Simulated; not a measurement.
LaCo$_{5}$: frozen-core PAW against all-electron methods

```yaml
crystal:
  lattice:
    - [5.10900, 0.00000, 0.00000]
    - [-2.55450, 4.42452, 0.00000]
    - [0.00000, 0.00000, 3.97000]
  atoms:
    - { symbol: La, position: [0.00000, 0.00000, 0.00000] }
    - { symbol: Co, position: [0.33333, 0.66667, 0.00000] }
    - { symbol: Co, position: [0.66667, 0.33333, 0.00000] }
    - { symbol: Co, position: [0.50000, 0.00000, 0.50000] }
    - { symbol: Co, position: [0.50000, 0.50000, 0.50000] }
    - { symbol: Co, position: [0.00000, 0.50000, 0.50000] }
```

Atoms are numbered in the order listed.

The cell comes from COD entry 1524765, which wasn't checked; take it as a given geometry.

Other magnetic orders may lie lower; this is the state that the run reached.

No spin–orbit coupling, which matters for the heavy atoms here.

All numbers are computed: DFT, PBE, PAW with the program's default frozen-core files, scalar-relativistic; DFT, PBE, all-electron PAW with datasets made for the crystal, scalar-relativistic; DFT, PBE, all-electron LAPW, scalar-relativistic.

For PAW: a Γ-centred 7×7×8 k mesh, Fermi–Dirac smearing of 0.08 eV, cutoff 420 eV, spin-polarised from start moments Co2 2, Co3 2, Co4 2, Co5 2, Co6 2 μB. The crystal-made all-electron datasets (AE datasets) take a cutoff of 320 eV at this cell. LAPW targets a basis error of 1 meV/atom. The runs share mesh, smearing and spin set-up. Plane-wave (PAW) pressures include the program's estimate of the Pulay term.

Stress and pressure are positive in compression.

Spin–orbit coupling is left out, which moves gradients at and beside heavy atoms by some per cent and at worst by a factor of two.

In a metal, gradients converge slowly with the k mesh: the values move by tens of per cent from one mesh to another, at times in sign, so only the comparison on one mesh counts.

Levels count from the Fermi level.

```tsv
quantity	PAW	AE datasets	LAPW
pressure (GPa)	-3.19	-3.21	-3.21
stress xx (GPa)	-3.26	-3.24	-3.24
stress zz (GPa)	-3.06	-3.15	-3.15
moment of the cell (μB)	7.087	7.091	7.091
highest filled spin-up level at L (eV)	-0.033	-0.037	-0.037
lowest empty spin-up level at L (eV)	1.557	1.554	1.554
highest filled spin-up level at A (eV)	-0.184	-0.184	-0.184
lowest empty spin-up level at A (eV)	0.632	0.634	0.634
highest filled spin-up level at Γ (eV)	-0.467	-0.467	-0.467
lowest empty spin-up level at Γ (eV)	0.160	0.158	0.158
field gradient Vzz at La1 (10²¹ V/m²)	6.41	6.65	–
field gradient Vzz at Co2 (10²¹ V/m²)	-3.17	-2.87	–
field gradient Vzz at Co4 (10²¹ V/m²)	2.88	2.71	–
```

PAW's pressure differs from the LAPW value by +0.02 GPa.

Run times: 3 timed runs behind this (inputs of 6 atoms) took 68 s to 4.2 min of wall time each, on 2 threads (processor not recorded). The program was a development build.
